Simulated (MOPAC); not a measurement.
# How the settings of MOPAC move a run on TlF

Simulated with MOPAC 23.2.5. This is a test of settings. The cell began as a measured structure and was relaxed with r2SCAN+rVV10 in plane waves (unnamed code). All runs are without spin polarisation.

It is cubic, Fm-3m (No. 225); conventional cell a = 5.513 Å, 20.94 Å³ an atom. Around Tl lie 6 F at 2.76 Å; around F lie 6 Tl at 2.76 Å.

The base run uses PM7 on a cluster of 64 atoms.

```
PM7 1SCF GRADIENTS AUX(PRECISION=6) THREADS=1
crystal as a cluster of 2x2x2 conventional cells

Tl 3.897432 1 -3.897432 1 0.000000 1
F 3.897432 1 -3.897432 1 2.757082 1
Tl 5.846147 1 -5.846147 1 2.757082 1
F 5.846147 1 -5.846147 1 5.514165 1
Tl 7.794863 1 -3.897432 1 0.000000 1
F 7.794863 1 -3.897432 1 2.757082 1
Tl 0.000000 1 0.000000 1 0.000000 1
F 0.000000 1 -0.000000 1 2.757082 1
Tl 1.948716 1 -1.948716 1 2.757082 1
F 1.948716 1 -1.948716 1 5.514165 1
Tl 3.897432 1 0.000000 1 0.000000 1
F 3.897432 1 0.000000 1 2.757082 1
Tl 3.897432 1 -3.897432 1 5.514165 1
F 3.897432 1 -3.897432 1 8.271247 1
Tl 5.846147 1 -1.948716 1 2.757082 1
F 5.846147 1 -1.948716 1 5.514165 1
Tl 7.794863 1 0.000000 1 0.000000 1
F 7.794863 1 0.000000 1 2.757082 1
Tl 5.846147 1 -5.846147 1 8.271247 1
F 5.846147 1 -5.846147 1 0.000000 1
Tl 7.794863 1 -3.897432 1 5.514165 1
F 7.794863 1 -3.897432 1 8.271247 1
Tl 9.743579 1 -1.948716 1 2.757082 1
[... 27 lines left out ...]
Tl 1.948716 1 1.948716 1 8.271247 1
F 1.948716 1 1.948716 1 0.000000 1
Tl 3.897432 1 3.897432 1 5.514165 1
F 3.897432 1 3.897432 1 8.271247 1
Tl 5.846147 1 5.846147 1 2.757082 1
F 5.846147 1 5.846147 1 5.514165 1
Tl 5.846147 1 1.948716 1 8.271247 1
F 5.846147 1 1.948716 1 0.000000 1
Tl 7.794863 1 3.897432 1 5.514165 1
F 7.794863 1 3.897432 1 8.271247 1
Tl 9.743579 1 1.948716 1 8.271247 1
F 9.743579 1 1.948716 1 0.000000 1
Tl 5.846147 1 5.846147 1 8.271247 1
F 5.846147 1 5.846147 1 0.000000 1
Tv 7.794863 1 -7.794863 1 0.000000 1
Tv 7.794863 1 7.794863 1 0.000000 1
Tv 0.000000 1 0.000000 1 11.028329 1
```

Command: `mopac run.mop`. It took 6 s on 1 thread of Arm Neoverse V2, on a shared host, peak memory 0.05 GiB.

It converged with a gap of 9.36 eV. MOPAC's gap is a Hartree-Fock orbital gap, usually far wider than a measured one, and its energy is the heat of formation.

Each further run moved one setting: method (Hamiltonian); CUTOFP (reach of the lattice sums in Å); ITRY (limit on SCF cycles); cluster (size of the cluster in conventional cells). Changes are from the base run, which isn't itself converged in every setting; energies of another Hamiltonian, functional, basis or charge aren't compared.

| setting | how it ended | gap change (eV) | energy change (meV/atom) | time (s) |
| --- | --- | --- | --- | --- |
| method = PM6-ORG | refused | – | – | 0.04 |
| method = MNDOD | refused | – | – | 0.04 |
| CUTOFP = 10 | converged | 0.06 | -25.3 | 2.6 |
| method = AM1 | converged | -5.12 | – | 22 |
| ITRY = 3 (poor on purpose) | not converged | – | – | 1.2 |
| cluster = 1x1x1 (poor on purpose) | refused | – | – | 0.04 |

With method = PM6-ORG nothing was computed: the Hamiltonian has no parameters for an element here. With method = MNDOD nothing was computed: the Hamiltonian has no parameters for an element here. With ITRY = 3 the cycle ended unconverged. With cluster = 1x1x1 nothing was computed: the program refuses so small a cluster.

The end of the log, shortened, for method = PM6-ORG:

```
    T2 =     7.7948630      7.7948630      0.0000000
    T3 =     0.0000000      0.0000000     11.0283290
          CARTESIAN COORDINATES
    NO.       ATOM           X           Y           Z
          DATA ARE NOT AVAILABLE FOR ELEMENT NO. 81
          Parameters for some elements are missing
           Empirical Formula: Tl32 F32  =    64 atoms
 *     Error and normal termination messages reported in this calculation     *
 * Parameters for some elements are missing                                   *
 * JOB ENDED NORMALLY                                                         *
 TOTAL JOB TIME:             0.00 SECONDS
 == MOPAC DONE ==
```

Spin-orbit coupling is left out, which matters wherever the heavy atoms make up the band edges.
